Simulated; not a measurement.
CaGe$_{2}$Pd$_{2}$: experiment and calculation

**Experimental background.**

From “Superconductivity and Physical Properties of CaPd2Ge2 Single Crystals”, 2014, arxiv:1403.4595, for a powder of CaGe2Pd2 at 300 K: lattice constant a 4.3216 ± 0.0001 Å; lattice constant c 9.9675 ± 0.0003 Å.

How close the calculation comes is told below.

All numbers below come from DFT PBE, scalar-relativistic, plane waves, PAW.

Settings: cutoff 420 eV, Γ-centred mesh 12×12×12 on the computed 5-atom cell, Gaussian smearing of 0.10 eV; no spin polarisation.

Relaxed structure, symmetry kept:

```
CELL_PARAMETERS angstrom
-2.17844 2.17844 5.08391
2.17844 -2.17844 5.08391
2.17844 2.17844 -5.08391
ATOMIC_POSITIONS crystal
Ca 0.00000 0.00000 0.00000
Ge 0.37508 0.37508 0.00000
Ge 0.62492 0.62492 0.00000
Pd 0.75000 0.25000 0.50000
Pd 0.25000 0.75000 0.50000
```

* Space group: I4/mmm (No. 139)
* Volume per atom: 130.2 bohr³
* Formation energy from the elements' standard states (uncorrected): -0.707 eV/atom
* Kohn–Sham band gap: none (metal)
* Density of states at the Fermi level: 2.70 states/eV per cell
* Löwdin character within 0.5 eV of the Fermi level: Ge 4p 51 %, Pd 4d 28 %, unprojected 15 %
* Bulk modulus: 84 GPa
* Its pressure derivative: 4.8
* Bader charges (e): Ca (1 in the cell) 1.40, Ge (2 in the cell) -0.10, Pd (2 in the cell) -0.60

A measured lattice constant a of CaGe2Pd2 is 4.3216 Å (300 K; powder; the paper above); the calculated 4.357 Å misses it by +0.8 %. Measured lattice constant c of CaGe2Pd2: 9.9675 Å (300 K; powder; the paper above). This calculation gives 10.168 Å (+2.0 %). The calculation is for 0 K without zero-point motion.

Cost: 9 runs of about 27 core-minutes in all, on Arm Neoverse V1 (shared hosts).